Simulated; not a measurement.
Clean, relaxed (001) surface of P, space group Cmce (No. 64) (top face towards +c; atoms held fixed, by place in the list: 1, 2, 3):

```yaml
crystal:
  lattice:
    - [3.31741, 0.00000, 0.00000]
    - [-1.65871, 5.14536, 0.00000]
    - [0.00000, 0.00000, 22.68403]
  atoms:
    - { symbol: P, position: [0.89472, 0.78943, 0.37471] }
    - { symbol: P, position: [0.39472, 0.78943, 0.44026] }
    - { symbol: P, position: [0.60528, 0.21057, 0.46723] }
    - { symbol: P, position: [0.06941, 0.13815, 0.53380] }
    - { symbol: P, position: [0.83007, 0.65784, 0.52526] }
    - { symbol: P, position: [0.26524, 0.52766, 0.58504] }
```

Computed with DFT PBEsol, scalar-relativistic, plane waves, PAW. Cutoff 420 eV; k points 9×6×1 on the computed 6-atom cell (Γ-centred); Gaussian smearing, width 0.10 eV; no spin polarisation. The cell repeats along c with a dipole correction in the vacuum.

F (atom) is adsorbed on the top face, one adsorbate per 17.1 Å², and relaxed from 3 starting sites (fractions of a and b). E_ads counts from the clean slab and the free adsorbate (spin-polarised where it has unpaired electrons); negative means bound. Heights count from the highest slab atom after relaxation. Δφ is the top face's. Δp counts per cell along +c. Bonded neighbours lie within 1.25 times the sum of covalent radii (1.35 for H) and, on that scale, within 12 % of the closest. With the adsorbate the cell is lengthened along c to keep the vacuum.

```json
{"start": "top (P) at (0.27, 0.53)", "ends at": "(0.27, 0.54), 1 bonded neighbour (P)", "E_ads (eV)": "-3.64", "height (Å)": "1.60", "shortest contact": "F–P 1.60 Å", "Δφ (eV)": "+0.05", "Δp (e·Å)": "-0.013"}
{"start": "hollow (P-P-P) at (0.60, 0.19), 1.0 Å under the top layer", "ends at": "(0.72, 0.08), 1 bonded neighbour (P)", "E_ads (eV)": "-4.17", "height (Å)": "0.33", "shortest contact": "F–P 1.72 Å", "Δφ (eV)": "+0.70", "Δp (e·Å)": "-0.068"}
{"start": "bridge (P-P) at (0.77, 0.03)", "ends at": "(0.72, 0.08), 1 bonded neighbour (P)", "E_ads (eV)": "-4.17", "height (Å)": "0.33", "shortest contact": "F–P 1.72 Å", "Δφ (eV)": "+0.70", "Δp (e·Å)": "-0.068"}
```

Among the sites tried, the lowest end comes from the hollow (P-P-P) at (0.60, 0.19), 1.0 Å under the top layer start; the bridge (P-P) at (0.77, 0.03) start ended within 0.02 eV of it, though not always at the same place; other sites may lie lower.

Each end is the local minimum or symmetric point that its start leads to. The slab is only 5.7 Å thick, so the energies aren't converged with thickness.

Spin polarisation was left out, and a magnetic state may lie lower.

Wall-clock times, where recorded: PBEsol cell relaxation (4 atoms), 65 s on one thread; PBEsol relaxation (4 runs, 6 to 7 atoms), 55 s to 13 min each on 1 to 2 threads; PBEsol single point, 2.4 min on 4 threads. They ran on Arm Neoverse N1 or Intel Xeon 6975P-C (Granite Rapids), where recorded. Launch command of the longest: `dft run input.yaml --threads 1 --pin off --max-ram 2560MiB --backend cpu --events-out ev --progress --plain --runs-dir out`. This isn't a like-for-like benchmark. Some hosts were shared, so the times are rough. The program was a development build.
